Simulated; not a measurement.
A run of the program is set up as follows.

input.yaml

```yaml
crystal:
  lattice:
    - [1.5969572348, 0.9220036894, 5.2386643376]
    - [-1.5969572348, 0.9220036894, 5.2386643376]
    - [0.0, -1.8440073788, 5.2386643376]
  atoms:
    - { symbol: Ta, position: [0.253661, 0.253661, 0.253661] }
    - { symbol: Hf, position: [0.747077, 0.747077, 0.747077] }
    - { symbol: "N", position: [0.501736, 0.501736, 0.501736] }
    - { symbol: C, position: [0.997526, 0.997526, 0.997526] }
kpoints:
  mp_grid: { grid: [8, 8, 8] }
  band_path:
    path:
      - [0.0, 0.0, 0.0]
      - [0.5, 0.0, 0.0]
      - [0.5, 0.1873172781, -0.1873172781]
    npoints: 6
scf:
  occupations: { method: fermi_dirac, width: 0.05 }
hamiltonian:
  xc: pbesol
  pseudopotentials: { kind: all_electron, lapw: { basis_error: 0.002 } }
magnetization:
  noncollinear: true
  spin_orbit: true
output:
  forces: true
  stress: true
  eigenvalues: true
```

Potentials or basis: all-electron LAPW, relativistic spinors.

Command:

```sh
$ dft run input.yaml --threads 2 --pin off --max-ram 8192MiB --backend cpu --events-out ev --progress --plain --runs-dir out
```

**Question.** Estimate the largest force.

**Answer.** 0.087 eV/Å.

**Question.** Estimate the band gap along the path.

**Answer.** None (metal or under the smearing width).

**Question.** Estimate the pressure.

**Answer.** -8.3 GPa.

Stress tensor (GPa, compression positive):
```
-8.35  0.00  0.00
 0.00 -8.35  0.00
 0.00  0.00 -8.22
```

Caveat: the k mesh is thin for a metal, which can move the energy by tens of meV per atom.

The PBEsol band structure with spin-orbit coupling behind this (4 atoms in its input) took 4 min on 2 threads of Intel Xeon Platinum 8375C (Ice Lake), with a peak memory of 1.5 GiB. The host was shared, and the program was a development build.
